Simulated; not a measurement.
The system is NbRh.

```
Rh Nb
1.0
     2.84200    0.00000    0.00000
     0.00000    2.84200    0.00000
     0.00000    0.00000    3.80900
Rh Nb
1 1
Cartesian
  1.4210 1.4210 1.9045
  0.0000 0.0000 0.0000
```

- Program: an electronic-structure code
- Task: relaxation of cell and atoms
- Functional: BLYP
- Potentials or basis: built-in PAW
- Cutoff: 420 eV (not typed: the program's choice for these potentials)
- k mesh: 9 × 9 × 7
- Occupations: fermi-dirac, width 0.05 eV
- Spin: no spin polarisation

At the start: volume 15.38 Å³/atom.

How do energy, volume and symmetry change on relaxing?

It ends after 6 steps and the volume is 16.55 Å³/atom (+7.6 %); space group P4/mmm (No. 123, to 0.05 Å).

The path:
| step | energy change (eV) | largest force (eV/Å) | volume (Å³) |
| --- | --- | --- | --- |
| 1 | 0.0000 | 0.0000 | 30.77 |
| 2 | -0.0781 | 0.0000 | 34.66 |
| 3 | -0.1192 | 0.0000 | 33.28 |
| 4 | -0.1200 | 0.0000 | 33.08 |
| 5 | -0.1200 | 0.0000 | 33.10 |
| 6 | -0.1210 | 0.0000 | 33.10 |

Final structure:
```cif
data_structure
_symmetry_space_group_name_H-M 'P 1'
_symmetry_Int_Tables_number 1
_cell_length_a 2.8982
_cell_length_b 2.8982
_cell_length_c 3.9406
_cell_angle_alpha 90.000
_cell_angle_beta 90.000
_cell_angle_gamma 90.000
_cell_volume 33.10
loop_
_atom_site_label
_atom_site_type_symbol
_atom_site_fract_x
_atom_site_fract_y
_atom_site_fract_z
_atom_site_occupancy
Rh1 Rh 0.50000 0.50000 0.50000 1
Nb1 Nb 0.00000 0.00000 0.00000 1
```

Caveat: the plane-wave basis is chosen anew once the cell has moved, so the energies of steps on either side of that aren't comparable; the PAW data sets come from PBE, with cores solved anew for the run's functional, which leaves a small shift of forces and pressure.

Time and hardware: a run of the BLYP cell relaxation behind this (2 atoms in its input) needed 7.3 s on 2 threads of Arm Neoverse V1, with a peak memory of 0.34 GiB. Command: `dft run input.yaml --threads 2 --pin off --max-ram 5632MiB --backend cpu --events-out ev --progress --plain --runs-dir out`. The host was shared, and the program was a development build.
